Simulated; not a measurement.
# NbRu (C2/m): notebook

The runs below take NbRu through single point, with PBEsol.

Program: an electronic-structure code. These are calculated values, not measurements. Logs are shortened: lines on timing, memory, paths and dates and some standing lists are left out, and cuts for length are marked.

**1. Starting point**

It takes space group C2/m (No. 12, monoclinic). Conventional cell: a = 4.658 Å, b = 3.274 Å, c = 4.237 Å, α = 90.00°, β = 90.20°, γ = 90.00°. Ru (site symmetry 2/m) has 4 Nb at 2.68 Å and 4 Ru at 2.85 Å as nearest neighbours. Around Nb (site symmetry 2/m) lie 4 Ru at 2.68 Å and 4 Nb at 2.85 Å.

The cell comes from a database or a generator and needn't be the stable form of this composition.

**2. Single point, PBEsol, 15.19 Å³/atom (volume scaled by 0.94)**

input.yaml

```yaml
crystal:
  lattice:
    - [2.2813906618, -1.6037049082, 0.0]
    - [2.2813906618, 1.6037049082, 0.0]
    - [-0.0141908419, 0.0, 4.1505915866]
  atoms:
    - { symbol: Ru, position: [0.5, 0.5, 0.5] }
    - { symbol: Nb, position: [0.0, 0.0, 0.0] }
kpoints:
  mp_grid: { grid: [10, 10, 6] }
scf:
  occupations: { method: fermi_dirac, width: 0.05 }
hamiltonian:
  xc: pbesol
  pseudopotentials: { kind: all_electron, lapw: { basis_error: 0.0005 } }
output:
  forces: true
  stress: true
  eigenvalues: true
```

Potentials or basis: all-electron LAPW, scalar-relativistic.

Launch:

```
> dft run input.yaml --threads 1 --pin off --max-ram 3072MiB --backend cpu --events-out ev --progress --plain --runs-dir out
```

The log of the run:

```text
Warning: RAYON_NUM_THREADS=1 ignored (pool sized by the plan → 1); use --threads N
LAPW: plane waves up to 8.795 Å⁻¹, error target 5.0e-4 eV per atom; small_component_spin mean_spin; Nb in spheres of 1.284 Å, 31 of its electrons in bands, Dirac shells []; Ru in spheres of 1.339 Å, 32 of its electrons in bands, Dirac shells [] (how accurate: hamiltonian.pseudopotentials.lapw.basis_error, Limitations)
Engine: dft, x86_64-unknown-linux-gnu
Pseudopotentials: kind: all_electron
Pseudopotential: Ru, LAPW, valence charge 32, lapw/all_electron/scalar/gaussian/Ru, Koelling and Harmon's equation, gaussian nucleus
Pseudopotential: Nb, LAPW, valence charge 31, lapw/all_electron/scalar/gaussian/Nb, Koelling and Harmon's equation, gaussian nucleus
Functional definition: PBEsol
  exchange = pbesol_x
  correlation = pbesol_c
Crystal: 2 atoms, lattice volume = 30.371 Å³
Basis set: ecut = 294.71892392612693 eV, 339 PW (Γ), exchange–correlation at level 2
Bands: 38, of which v1, the nominal top of the filled ones, is band 32 counted from 1 (31 counted from 0)
Symmetry: 4 space group operations
Space group: C2/m (ITA 12), of the structure as read, at distance tolerance 3.1e-5 Å
k-points: 172 of 600
Non-local potential: Ru, projectors of the file, none
Non-local potential: Nb, projectors of the file, none
Initial density: superposition of atomic densities (chi_scale 0.1, normalization cell, long waves kept (reshape's long-wave potential 0.00 eV rms))
Initial wavefunctions: plane waves of lowest kinetic energy (no species holds an atomic orbital)
Functional: x = pbesol(κ = 0.804, μ = 0.12345679012345678), c = pbesol(β = 0.046)
iter 1 solved again at ethr=1.07e-3 eV; its pass at ethr=1.00e-1 eV (dr2=6.75e-1 eV) is discarded
SCF iter   1: F=—  HF=-227123.136966 eV  |F-HF|=—  |Δ(HF+E_count)|=         —  Δρ=5.68e-2  dr2=6.76e-1  ethr=1.07e-3  ⟨swp⟩=2.2  Hψ=39901  notcnv=0
preconditioner: auto → Kerker (q_TF=auto, 3.081 Å⁻¹)  [metal: Δε(μ)=0.002 eV  Ē_g=7.763 eV  σ=0.050 eV  W_gap=0.01  n_scr=18 (ndim 8)  ℏωp=24.3 eV  f_vac=0.000  D(μ)=1.83/eV (n_scr^D=22)]
SCF iter   2: F=—  HF=-227122.632691 eV  |F-HF|=—  |Δ(HF+E_count)|=   5.04e-1  Δρ=6.41e-2  dr2=3.21e0  ethr=1.07e-3  ⟨swp⟩=2.3  Hψ=20003  notcnv=0
SCF iter   3: F=—  HF=-227122.151399 eV  |F-HF|=—  |Δ(HF+E_count)|=   4.81e-1  Δρ=2.65e-2  dr2=2.11e-1  ethr=1.07e-3  ⟨swp⟩=2.1  Hψ=17988  notcnv=0
SCF iter   4: F=—  HF=-227122.055586 eV  |F-HF|=—  |Δ(HF+E_count)|=   9.58e-2  Δρ=1.54e-2  dr2=6.96e-2  ethr=3.35e-4  ⟨swp⟩=2.0  Hψ=18414  notcnv=0
iter 5 solved again at ethr=1.05e-5 eV; its pass at ethr=1.11e-4 eV (dr2=6.59e-3 eV) is discarded
SCF iter   5: F=—  HF=-227122.041565 eV  |F-HF|=—  |Δ(HF+E_count)|=         —  Δρ=4.43e-3  dr2=6.59e-3  ethr=1.05e-5  ⟨swp⟩=2.0  Hψ=32432  notcnv=0
the basis was enlarged: its passes take 709.6 KiB over the memory plan, 1 of 1 planned eigensolver slots
SCF iter   6: F=—  HF=-227122.041047 eV  |F-HF|=—  |Δ(HF+E_count)|=   5.18e-4  Δρ=1.17e-3  dr2=5.31e-4  ethr=1.05e-5  ⟨swp⟩=2.0  Hψ=19437  notcnv=0
SCF iter   7: F=—  HF=-227122.041046 eV  |F-HF|=—  |Δ(HF+E_count)|=   9.83e-7  Δρ=4.48e-4  dr2=1.20e-4  ethr=8.42e-7  ⟨swp⟩=2.0  Hψ=19436  notcnv=0
SCF iter   8: F=—  HF=-227122.041035 eV  |F-HF|=—  |Δ(HF+E_count)|=   1.06e-5  Δρ=1.20e-4  dr2=1.32e-5  ethr=1.91e-7  ⟨swp⟩=2.0  Hψ=19436  notcnv=0
SCF iter   9: F=—  HF=-227122.041032 eV  |F-HF|=—  |Δ(HF+E_count)|=   3.15e-6  Δρ=3.01e-5  dr2=4.37e-7  ethr=2.10e-8  ⟨swp⟩=2.0  Hψ=19436  notcnv=0
SCF iter  10: F=—  HF=-227122.041032 eV  |F-HF|=—  |Δ(HF+E_count)|=   1.56e-7  Δρ=1.26e-5  dr2=1.42e-7  ethr=6.94e-10  ⟨swp⟩=2.4  Hψ=19516  notcnv=0
SCF iter  11: F=-227122.041032 eV  HF=-227122.041032 eV  |F-HF|=7.01e-9  |Δ(HF+E_count)|=   3.86e-8  Δρ=3.12e-6  dr2=6.33e-9  ethr=2.26e-10  ⟨swp⟩=2.0  Hψ=19437  notcnv=0
SCF 1 converged in 11 iterations: F = -227122.041032 eV  dr2 = 6.33e-9
the search or the solves at the SCF's close seem to have found levels that the self-consistency loop had missed (the run counts 1). By its estimate they hold under 1e-12 electrons; where the run keeps them, the occupations were computed again with them
SCF converged after 11 iterations
Free energy (F): -227122.041032 eV
Harris-Foulkes:  -227122.041032 eV  (|F-HF|=7.01e-9)
Internal energy: -227122.023999 eV  (E = F + TS)
E sigma→0 (E₀):  -227122.032515 eV
Entropy (-TS):   -0.017033 eV (-8.517 meV/atom)
Fermi energy:    23.617627 eV
--- Per-component energies (eV) ---
  E_band       = -9451.565608
  E_kinetic    = 235612.349887
  E_xc         = -6762.073095
  E_electrostatic = -455972.300792  (all electrons and nuclei)
  E_smearing   = -0.017033  (= −TS)
  E_closure    = 0.000000  (closes the sum)
  E_atoms      = -227100.850426  (free atoms, spherical and without spin; not in F)
  Σ components = -227122.041032   (vs F -227122.041032, Δ=0.00e0)
  Basis errors (estimates in eV, not in F): energy 1.3e-4 per atom: plane waves 1.1e-4 (6.1e-5 summed), levels above the bands 2.1e-87, relativity 2.1e-8, radial functions 2.0e-5, core shells 3.5e-8; eigenvalues (radial functions only) 1.4e-6; not estimated: angular momenta, meshes, grids; target (lapw.basis_error) 5.0e-4; muffin-tin radii Nb 1.284 Å, Ru 1.339 Å
--- Forces (eV/Å), atoms counted from 1 ---
  atom   1  Ru     0.00000000     0.00000000     0.00000000
  atom   2  Nb     0.00000000     0.00000000    -0.00000000
  max |Σ_I F_I| component: 7.89e-31 eV/Å
--- Stress (GPa, compression-positive) ---
        2.437072       0.000000       0.257989
        0.000000       4.756684      -0.000000
        0.257989      -0.000000       5.722444
  P = ⅓ Tr σ = 4.3054 GPa (43.054 kbar)
--- Band table (eV; the first three rows and the last of 172) ---
  k-point 0: bands = ["-419.5652", "-419.5434", "-419.4853", "-410.9860", "-319.1469", "-319.1140", "-319.1115", "-245.9267", "-245.8887", "-245.8742", "-245.8614", "-245.8353", "-169.0026", "-169.0016", "-168.9802", "-168.9712", "-168.9597", "-49.0344", "-31.2313", "-19.1641", "-18.9380", "-18.7137", "-7.3879", "-6.7518", "-6.5265", "16.3379", "18.0254", "19.7634", "20.9263", "21.8662", "22.9334", "23.3836", "24.4174", "26.4312", "26.6119", "26.8374", "29.1073", "34.9782"]
  k-point 1: bands = ["-419.5652", "-419.5434", "-419.4853", "-410.9860", "-319.1469", "-319.1140", "-319.1115", "-245.9267", "-245.8887", "-245.8742", "-245.8614", "-245.8353", "-169.0026", "-169.0016", "-168.9802", "-168.9712", "-168.9597", "-49.0342", "-31.2336", "-19.1534", "-18.9372", "-18.7136", "-7.4161", "-6.7574", "-6.5262", "16.6872", "18.2035", "19.8769", "21.2278", "21.9695", "22.7245", "23.3399", "23.8776", "25.7391", "26.3929", "26.7368", "28.2738", "35.4715"]
  k-point 2: bands = ["-419.5652", "-419.5434", "-419.4853", "-410.9860", "-319.1469", "-319.1140", "-319.1115", "-245.9267", "-245.8887", "-245.8742", "-245.8614", "-245.8353", "-169.0026", "-169.0016", "-168.9802", "-168.9712", "-168.9597", "-49.0340", "-31.2380", "-19.1321", "-18.9355", "-18.7135", "-7.4722", "-6.7686", "-6.5256", "17.5809", "18.6091", "20.1603", "22.0259", "22.1616", "22.2593", "22.7709", "23.2549", "24.3443", "25.9506", "26.5499", "26.6169", "36.7217"]
  k-point 171: bands = ["-419.5652", "-419.5434", "-419.4853", "-410.9860", "-319.1469", "-319.1140", "-319.1115", "-245.9267", "-245.8887", "-245.8742", "-245.8614", "-245.8353", "-169.0027", "-169.0016", "-168.9802", "-168.9712", "-168.9597", "-48.9603", "-30.9548", "-19.2044", "-19.1363", "-19.0476", "-7.9702", "-7.3530", "-7.2123", "19.1914", "19.7480", "19.9214", "20.4343", "21.5397", "22.4840", "23.5296", "25.0265", "25.2691", "29.4183", "31.4792", "31.6563", "31.9420"]
```

It took 48 s on 1 thread of AMD EPYC 7R43 (Zen 3), shared host; peak memory 0.77 GiB.

Results:

| Quantity | Value |
| --- | --- |
| Free energy | -227122.0410 eV |
| Pressure | 4.3 GPa |
| Band gap on the k mesh | none (metal or under the smearing width) |

**3. Single point, PBEsol, 15.51 Å³/atom (volume scaled by 0.96)**

input.yaml, as its differences from that of step 2:

```diff
@@ -2,5 +2,5 @@
   lattice:
-    - [2.2813906618, -1.6037049082, 0.0]
-    - [2.2813906618, 1.6037049082, 0.0]
-    - [-0.0141908419, 0.0, 4.1505915866]
+    - [2.2974573226, -1.6149989769, 0.0]
+    - [2.2974573226, 1.6149989769, 0.0]
+    - [-0.0142907807, 0.0, 4.1798220679]
   atoms:
```

Potentials or basis: all-electron LAPW, scalar-relativistic.

Launch:

```
> dft run input.yaml --threads 1 --pin off --max-ram 3072MiB --backend cpu --events-out ev --progress --plain --runs-dir out
```

It took 50 s on 1 thread of AMD EPYC 7R43 (Zen 3), shared host; peak memory 0.78 GiB.

The run converged. Its results:

```yaml
Free_energy: -227122.0473 eV
Pressure: -1.1 GPa
Band_gap_on_the_k_mesh: none (metal or under the smearing width)
```

**4. Single point, PBEsol, 15.83 Å³/atom (volume scaled by 0.98)**

input.yaml, as its differences from that of step 3:

```diff
@@ -2,5 +2,5 @@
   lattice:
-    - [2.2974573226, -1.6149989769, 0.0]
-    - [2.2974573226, 1.6149989769, 0.0]
-    - [-0.0142907807, 0.0, 4.1798220679]
+    - [2.3133023565, -1.6261372528, 0.0]
+    - [2.3133023565, 1.6261372528, 0.0]
+    - [-0.0143893409, 0.0, 4.2086493379]
   atoms:
```

Launch:

```
> dft run input.yaml --threads 1 --pin off --max-ram 3072MiB --backend cpu --events-out ev --progress --plain --runs-dir out
```

Run time: 44 s. Hardware: 1 thread of AMD EPYC 7R43 (Zen 3), shared host; peak memory 0.75 GiB.

The run converged. Its results:

| Property | Result |
| --- | --- |
| Free energy | -227122.0330 eV |
| Pressure | -5.9 GPa |
| Band gap on the k mesh | none (metal or under the smearing width) |

**5. Single point, PBEsol, 16.15 Å³/atom**

input.yaml, as its differences from that of step 4:

```diff
@@ -2,5 +2,5 @@
   lattice:
-    - [2.3133023565, -1.6261372528, 0.0]
-    - [2.3133023565, 1.6261372528, 0.0]
-    - [-0.0143893409, 0.0, 4.2086493379]
+    - [2.328933252, -1.637125, 0.0]
+    - [2.328933252, 1.637125, 0.0]
+    - [-0.0144865691, 0.0, 4.2370870204]
   atoms:
```

Launch:

```
> dft run input.yaml --threads 1 --pin off --max-ram 3072MiB --backend cpu --events-out ev --progress --plain --runs-dir out
```

Wall time 48 s (1 thread of AMD EPYC 7R43 (Zen 3), shared host); peak memory 0.76 GiB.

The run converged. Its results:

| Item | Value |
| --- | --- |
| Free energy | -227122.0003 eV |
| Pressure | -10.2 GPa |
| Band gap on the k mesh | none (metal or under the smearing width) |

**6. Single point, PBEsol, 16.48 Å³/atom (volume scaled by 1.02)**

input.yaml, as its differences from that of step 5:

```diff
@@ -2,5 +2,5 @@
   lattice:
-    - [2.328933252, -1.637125, 0.0]
-    - [2.328933252, 1.637125, 0.0]
-    - [-0.0144865691, 0.0, 4.2370870204]
+    - [2.3443571005, -1.6479672034, 0.0]
+    - [2.3443571005, 1.6479672034, 0.0]
+    - [-0.0145825094, 0.0, 4.2651480171]
   atoms:
```

Potentials or basis: all-electron LAPW, scalar-relativistic.

Launch:

```
> dft run input.yaml --threads 1 --pin off --max-ram 3072MiB --backend cpu --events-out ev --progress --plain --runs-dir out
```

It took 52 s on 1 thread of AMD EPYC 7R43 (Zen 3), shared host; peak memory 0.76 GiB.

The run converged. Its results:

- Free energy: -227121.9511 eV
- Pressure: -14.1 GPa
- Band gap on the k mesh: none (metal or under the smearing width)

**7. Single point, PBEsol, 16.80 Å³/atom (volume scaled by 1.04)**

input.yaml, as its differences from that of step 6:

```diff
@@ -2,5 +2,5 @@
   lattice:
-    - [2.3443571005, -1.6479672034, 0.0]
-    - [2.3443571005, 1.6479672034, 0.0]
-    - [-0.0145825094, 0.0, 4.2651480171]
+    - [2.3595806251, -1.658668589, 0.0]
+    - [2.3595806251, 1.658668589, 0.0]
+    - [-0.0146772037, 0.0, 4.2928445595]
   atoms:
```

Launch:

```
> dft run input.yaml --threads 1 --pin off --max-ram 3072MiB --backend cpu --events-out ev --progress --plain --runs-dir out
```

Run time: 50 s. Hardware: 1 thread of AMD EPYC 7R43 (Zen 3), shared host; peak memory 0.76 GiB.

Results (log left out):

| Item | Value |
| --- | --- |
| Free energy | -227121.8873 eV |
| Pressure | -17.5 GPa |
| Band gap on the k mesh | none (metal or under the smearing width) |

**8. Single point, PBEsol, 17.12 Å³/atom (volume scaled by 1.06)**

input.yaml, as its differences from that of step 7:

```diff
@@ -2,5 +2,5 @@
   lattice:
-    - [2.3595806251, -1.658668589, 0.0]
-    - [2.3595806251, 1.658668589, 0.0]
-    - [-0.0146772037, 0.0, 4.2928445595]
+    - [2.3746102063, -1.6692336419, 0.0]
+    - [2.3746102063, 1.6692336419, 0.0]
+    - [-0.0147706916, 0.0, 4.3201882557]
   atoms:
```

Launch:

```
> dft run input.yaml --threads 1 --pin off --max-ram 3072MiB --backend cpu --events-out ev --progress --plain --runs-dir out
```

Wall time 58 s (1 thread of AMD EPYC 7R43 (Zen 3), shared host); peak memory 0.76 GiB.

It converged, with:

```yaml
Free_energy: -227121.8103 eV
Pressure: -20.6 GPa
Band_gap_on_the_k_mesh: none (metal or under the smearing width)
```

**9. For comparison**

An earlier run on the cell as given: functional PBEsol; potentials or basis all-electron LAPW, scalar-relativistic; cutoff 263 eV (chosen from the basis error); basis error allowed 0.001 eV/atom; k mesh 10 × 10 × 6; occupations fermi-dirac, width 0.05 eV; no spin polarisation.

* Pressure: -10.2 GPa
* Band gap on the k mesh: none (metal or under the smearing width)
